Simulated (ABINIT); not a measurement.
# TiMo (P1) in ABINIT: convergence with cutoff

Aim: find how far cutoff must go before the results for TiMo settle, at BLYP. This setting moves, with any that are tied to it; all else stays.

Everything below comes from runs of ABINIT 10.8.3 (patched build). Logs are shortened: lines on timing, memory, paths and dates and some standing lists are left out, and cuts for length are marked. The log counts tension as positive stress, the text compression.

## 1. The cell of the first run

The typed cell holds 2 atoms: a = 2.848 Å, b = 2.848 Å, c = 4.251 Å, α = 90.00°, β = 90.00°, γ = 111.95°.

The cell comes from a database or a generator and needn't be the stable form of this composition.

The cell isn't the ideal one: atoms moved at random, drawn with an rms of 0.05 Å.

## 2. With cutoff 6 Ha

File run.abi:

```
# Pseudopotentials
pp_dirpath "./"
pseudos "Mo.GGA_PBE-JTH.xml, Ti.GGA_PBE-JTH.xml"

# Structure
acell 3*1.0
rprim
     3.0114146399    -4.4605527150     0.0000000000
     3.0114146399     4.4605527150     0.0000000000
     0.0000000000     0.0000000000     8.0326994735
ntypat 2
znucl 42 22
natom 2
typat 1 2
xcart
     0.0398319814    -0.0161159770     0.0452321307
     2.9884074320    -0.0405910297     4.0073450806
chkprim 0
chksymtnons 0
tolsym 1.0e-6

# Plane-wave basis
ecut 6.0
pawecutdg 46.0
pawxcdev 0

# k points
kptopt 1
ngkpt 10 10 6
nshiftk 1
shiftk 0.0 0.0 0.0

# Exchange and correlation
ixc -106131

# Bands and occupations
nband 17
occopt 4
tsmear 0.1 eV

# SCF cycle
nstep 100
tolvrs 1.0e-9

# Output
iomode 3
prtwf 0
prtden 0
prteig 0
prtebands 0
```

Potentials or basis: JTH PAW PBE v2.0.

Started as:

```
$ abinit run.abi > log 2>&1
```

Wall time 25 s (1 thread of Arm Neoverse V2, shared host); peak memory 0.12 GiB.

Results (log left out):

| Item | Value |
| --- | --- |
| Free energy | -3455.0777 eV |
| Largest force | 0.226 eV/Å |
| Band gap on the k mesh | none (metal or under the smearing width) |
| Valence electrons inside the program's atomic spheres | Mo 11.41; Ti 10.28 |

## 3. With cutoff 7.5 Ha

Edit run.abi of step 2 so:

```diff
@@ -22,3 +22,3 @@
 # Plane-wave basis
-ecut 6.0
+ecut 7.5
 pawecutdg 46.0
```

Potentials or basis: JTH PAW PBE v2.0.

Started as:

```
$ abinit run.abi > log 2>&1
```

Wall time 33 s (1 thread of Arm Neoverse V2, shared host); peak memory 0.13 GiB.

The run converged. Its results:

| Item | Value |
| --- | --- |
| Free energy | -3464.7549 eV |
| Largest force | 0.172 eV/Å |
| Band gap on the k mesh | none (metal or under the smearing width) |
| Valence electrons inside the program's atomic spheres | Mo 11.37; Ti 10.33 |

## 4. With cutoff 9 Ha

Edit run.abi of step 3 so:

```diff
@@ -22,3 +22,3 @@
 # Plane-wave basis
-ecut 7.5
+ecut 9.0
 pawecutdg 46.0
```

Started as:

```
$ abinit run.abi > log 2>&1
```

Run time: 44 s. Hardware: 1 thread of Arm Neoverse V2, shared host; peak memory 0.14 GiB.

Results (log left out):

- Free energy: -3466.6673 eV
- Largest force: 0.257 eV/Å
- Band gap on the k mesh: none (metal or under the smearing width)
- Valence electrons inside the program's atomic spheres: Mo 11.36; Ti 10.33

## 5. With cutoff 10.5 Ha

Edit run.abi of step 4 so:

```diff
@@ -22,3 +22,3 @@
 # Plane-wave basis
-ecut 9.0
+ecut 10.5
 pawecutdg 46.0
```

Started as:

```
$ abinit run.abi > log 2>&1
```

Wall time 47 s (1 thread of Arm Neoverse V2, shared host); peak memory 0.15 GiB.

It converged, with:

```
Free energy                                           : -3467.0123 eV
Largest force                                         : 0.245 eV/Å
Band gap on the k mesh                                : none (metal or under the smearing width)
Valence electrons inside the program's atomic spheres : Mo 11.36; Ti 10.33
```

## 6. With cutoff 13 Ha

Edit run.abi of step 5 so:

```diff
@@ -22,3 +22,3 @@
 # Plane-wave basis
-ecut 10.5
+ecut 13.0
 pawecutdg 46.0
```

Potentials or basis: JTH PAW PBE v2.0.

Started as:

```
$ abinit run.abi > log 2>&1
```

Run time: 72 s. Hardware: 1 thread of Arm Neoverse V2, shared host; peak memory 0.17 GiB.

The run converged. Its results:

- Free energy: -3467.0963 eV
- Pressure: 5.6 GPa
- Largest force: 0.245 eV/Å
- Band gap on the k mesh: none (metal or under the smearing width)
- Valence electrons inside the program's atomic spheres: Mo 11.35; Ti 10.33

## 7. With cutoff 15 Ha

Edit run.abi of step 6 so:

```diff
@@ -22,3 +22,3 @@
 # Plane-wave basis
-ecut 13.0
+ecut 15.0
 pawecutdg 46.0
```

Started as:

```
$ abinit run.abi > log 2>&1
```

Run time: 92 s. Hardware: 1 thread of Arm Neoverse V2, shared host; peak memory 0.19 GiB.

Results (log left out):

```yaml
Free_energy: -3467.1010 eV
Pressure: 5.9 GPa
Largest_force: 0.245 eV/Å
Band_gap_on_the_k_mesh: none (metal or under the smearing width)
Valence_electrons_inside_the_program's_atomic_spheres: Mo 11.35; Ti 10.33
```

## 8. With cutoff 17 Ha

Edit run.abi of step 7 so:

```diff
@@ -22,3 +22,3 @@
 # Plane-wave basis
-ecut 15.0
+ecut 17.0
 pawecutdg 46.0
```

Started as:

```
$ abinit run.abi > log 2>&1
```

It took 1.7 min on 1 thread of Arm Neoverse V2, shared host; peak memory 0.21 GiB.

It converged, with:

| Quantity | Value |
| --- | --- |
| Free energy | -3467.1015 eV |
| Pressure | 5.9 GPa |
| Largest force | 0.245 eV/Å |
| Band gap on the k mesh | none (metal or under the smearing width) |
| Valence electrons inside the program's atomic spheres | Mo 11.35; Ti 10.33 |

## 9. With cutoff 20 Ha

Edit run.abi of step 8 so:

```diff
@@ -22,3 +22,3 @@
 # Plane-wave basis
-ecut 17.0
+ecut 20.0
 pawecutdg 46.0
```

Potentials or basis: JTH PAW PBE v2.0.

Started as:

```
$ abinit run.abi > log 2>&1
```

It took 2.6 min on 1 thread of Arm Neoverse V2, shared host; peak memory 0.25 GiB.

Results (log left out):

```
Free energy                                           : -3467.1018 eV
Pressure                                              : 5.9 GPa
Largest force                                         : 0.245 eV/Å
Band gap on the k mesh                                : none (metal or under the smearing width)
Valence electrons inside the program's atomic spheres : Mo 11.35; Ti 10.33
```

## 10. With cutoff 24 Ha

Edit run.abi of step 9 so:

```diff
@@ -22,3 +22,3 @@
 # Plane-wave basis
-ecut 20.0
+ecut 24.0
 pawecutdg 46.0
```

Potentials or basis: JTH PAW PBE v2.0.

Started as:

```
$ abinit run.abi > log 2>&1
```

run.abo:

```text
.Version 10.8.3 of ABINIT
 Symmetries : space group P1 (#  1); Bravais aP (primitive triclinic)
================================================================================
 Values of the parameters that define the memory need of the present run
     intxc =       0    ionmov =       0      iscf =      17    lmnmax =      18
     lnmax =       6     mgfft =      36  mpssoang =       3    mqgrid =    3001
     natom =       2  nloc_mem =       2    nspden =       1   nspinor =       1
    nsppol =       1      nsym =       1    n1xccc =       1    ntypat =       2
    occopt =       4   xclevel =       2
       mpw =        1238          nfft =       20736          nkpt =         304
 PAW method is used; the additional fine FFT grid is defined by:
   mgfftf=        50    nfftf =     64800
================================================================================
================================================================================

--------------------------------------------------------------------------------
------------- Echo of variables that govern the present computation ------------
--------------------------------------------------------------------------------
 -outvars: echo values of preprocessed input variables --------
            acell      1.0000000000E+00  1.0000000000E+00  1.0000000000E+00 Bohr
              amu      9.59400000E+01  4.78800000E+01
          chkprim           0
      chksymtnons           0
             ecut      2.40000000E+01 Hartree
                       outvar_i_n : Printing only first  50 k-points.
              ixc     -106131
                       outvar_i_n : Printing only first  50 k-points.
         kptrlatt       10    0    0      0   10    0      0    0    6
          kptrlen      4.81961968E+01
            natom           2
            nband          17
            ngfft          24      24      36
          ngfftdg          36      36      50
             nkpt         304
            nstep         100
             nsym           1
           ntypat           2
                       prtocc : prtvol=0, do not print more k-points.
           occopt           4
        pawecutdg      4.60000000E+01 Hartree
         pawxcdev           0
           prtden           0
        prtebands           0
           prteig           0
            prtwf           0
            rprim      3.0114146399E+00 -4.4605527150E+00  0.0000000000E+00
                       3.0114146399E+00  4.4605527150E+00  0.0000000000E+00
                       0.0000000000E+00  0.0000000000E+00  8.0326994735E+00
          spgroup           1
           tolsym      1.00000000E-06
           tolvrs      1.00000000E-09
           tsmear      3.67493222E-03 Hartree
            typat      1  2
           useylm           1
                       outvars : Printing only first  50 k-points.
           xangst      2.1078176808E-02 -8.5282077541E-03  2.3935812751E-02
                       1.5813971088E+00 -2.1479847870E-02  2.1205956914E+00
            xcart      3.9831981400E-02 -1.6115977000E-02  4.5232130700E-02
                       2.9884074320E+00 -4.0591029700E-02  4.0073450806E+00
             xred      8.4199999976E-03  4.8069999885E-03  5.6309999956E-03
                       5.0072999999E-01  4.9162999999E-01  4.9887899999E-01
            znucl       42.00000   22.00000
[... 128 lines left out ...]
 rms dE/dt=  1.6847E-02; max dE/dt=  2.4359E-02; dE/dt below (all hartree)
    1       0.007228624769      0.014248635256      0.024359483516
    2      -0.007372796080     -0.014376587725     -0.024354974750

 cartesian coordinates (angstrom) at end:
    1      0.02107817680769    -0.00852820775405     0.02393581275079
    2      1.58139710883472    -0.02147984786975     2.12059569143913

 cartesian forces (hartree/bohr) at end:
    1     -0.00358856625532    -0.00078599015795    -0.00303225948056
    2      0.00358856625532     0.00078599015795     0.00303225948056
 frms,max,avg= 2.7501628E-03 3.5885663E-03   2.259E-05 -9.090E-07 -2.807E-07 h/b

 cartesian forces (eV/Angstrom) at end:
    1     -0.18453149624970    -0.04041723896528    -0.15592505172105
    2      0.18453149624970     0.04041723896528     0.15592505172105
 frms,max,avg= 1.4141906E-01 1.8453150E-01   1.162E-03 -4.674E-05 -1.443E-05 e/A
 length scales=  1.000000000000  1.000000000000  1.000000000000 bohr
              =  0.529177210544  0.529177210544  0.529177210544 angstroms
 Fermi (or HOMO) energy (hartree) =   0.40429   Average Vxc (hartree)=  -0.41662
 Eigenvalues (hartree) for nkpt= 304  k points:
 kpt#   1, nband= 17, wtk=  0.00167, kpt=  0.0000  0.0000  0.0000 (reduced coord)
  -1.81443   -1.66498   -0.86961   -0.85143   -0.84546   -0.78792   -0.78730   -0.78599
   0.17819    0.26708    0.34010    0.38418    0.40135    0.44049    0.48808    0.48832
   0.51256
      occupation numbers for kpt#   1
   2.00000    2.00000    2.00000    2.00000    2.00000    2.00000    2.00000    2.00000
   2.00000    2.00000    2.00000    2.00000    2.00414    0.00000    0.00000    0.00000
   0.00000
 prteigrs : prtvol=0 or 1, do not print more k-points.

--- !EnergyTerms
iteration_state     : {dtset: 1, }
comment             : Components of total free energy in Hartree
kinetic             :  1.76106849609732E+01
hartree             :  2.18483362859354E+01
xc                  : -6.95932500170688E+00
Ewald energy        : -1.02686648158322E+02
psp_core            :  6.40997056674086E+00
local_psp           : -7.18823981556694E+01
PAW spherical_terms :  8.24564757881663E+00
internal            : -1.27413731923232E+02
'-kT*entropy'       : -2.18649583501605E-05
total_energy        : -1.27413753788190E+02
total_energy_eV     : -3.46710486738077E+03
...

--- !EnergyTermsDC
iteration_state     : {dtset: 1, }
comment             : '"Double-counting" decomposition of free energy'
band_energy         : -1.35417040426257E+01
Ewald energy        : -1.02686648158322E+02
psp_core            :  6.40997056674086E+00
xc_dc               : -2.03485437279505E+01
PAW spherical_terms :  2.75319360673992E+00
internal            : -1.27413731755417E+02
'-kT*entropy'       : -2.18649583501605E-05
total_energy_dc     : -1.27413753620376E+02
total_energy_dc_eV  : -3.46710486281430E+03
...

--- !EnergyTermsWithPAWCore
iteration_state     : {dtset: 1, }
comment             : 'Components of total free energy, including PAW core contributions'
Total energy        : -4.90354201843905E+03
Total energy DC     : -4.90354201827123E+03
Total energy (eV)   : -1.33432175837142E+05
Total energy DC (eV): -1.33432175832576E+05
...

 Cartesian components of stress tensor (hartree/bohr^3)
  sigma(1 1)= -2.08528334E-04  sigma(3 2)= -6.84812589E-07
  sigma(2 2)= -1.80203856E-04  sigma(3 1)= -1.92978395E-06
  sigma(3 3)= -2.00914828E-04  sigma(2 1)=  9.40641252E-07

-Cartesian components of stress tensor (GPa)         [Pressure=  5.7827E+00 GPa]
- sigma(1 1)= -6.13511539E+00  sigma(3 2)= -2.01478820E-02
- sigma(2 2)= -5.30178050E+00  sigma(3 1)= -5.67762039E-02
- sigma(3 3)= -5.91111833E+00  sigma(2 1)=  2.76746211E-02

== END DATASET(S) ==============================================================
================================================================================

 -outvars: echo values of variables after computation  --------
            acell      1.0000000000E+00  1.0000000000E+00  1.0000000000E+00 Bohr
           etotal     -1.2741375362E+02
            fcart     -3.5885662553E-03 -7.8599015795E-04 -3.0322594806E-03
                       3.5885662553E-03  7.8599015795E-04  3.0322594806E-03
            rprim      3.0114146399E+00 -4.4605527150E+00  0.0000000000E+00
                       3.0114146399E+00  4.4605527150E+00  0.0000000000E+00
                       0.0000000000E+00  0.0000000000E+00  8.0326994735E+00
           strten     -2.0852833375E-04 -1.8020385646E-04 -2.0091482817E-04
                      -6.8481258881E-07 -1.9297839466E-06  9.4064125204E-07
           xangst      2.1078176808E-02 -8.5282077541E-03  2.3935812751E-02
                       1.5813971088E+00 -2.1479847870E-02  2.1205956914E+00
             xred      8.4199999976E-03  4.8069999885E-03  5.6309999956E-03
                       5.0072999999E-01  4.9162999999E-01  4.9887899999E-01
 Calculation completed.
```

It took 3.4 min on 1 thread of Arm Neoverse V2, shared host; peak memory 0.3 GiB.

Results:

```
Free energy                                           : -3467.1049 eV
Pressure                                              : 5.8 GPa
Largest force                                         : 0.245 eV/Å
Band gap on the k mesh                                : none (metal or under the smearing width)
Valence electrons inside the program's atomic spheres : Mo 11.35; Ti 10.33
```

## 11. The series at a glance

```tsv
cutoff	energy less the tightest run (meV/atom)	largest force (eV/Å)	SCF cycles	CPU time (s)	peak memory (GiB)
6 Ha	6013.58	0.226	13	25	0.12
7.5 Ha	1174.99	0.172	12	33	0.13
9 Ha	218.76	0.257	13	44	0.14
10.5 Ha	46.26	0.245	13	47	0.15
13 Ha	4.27	0.245	13	72	0.17
15 Ha	1.93	0.245	14	92	0.19
17 Ha	1.69	0.245	14	100	0.21
20 Ha	1.55	0.245	14	160	0.25
24 Ha	0.00	0.245	16	200	0.3
```

Against the tightest run, the largest force stays within 0.005 eV/Å from 10.5 Ha on. Not settled before the last step: the energy (to 1 meV/atom). The tightest run that finished is the yardstick and may itself not be fully converged.

Caveats: the PAW data sets were made with another functional, which shifts forces and pressure a little.
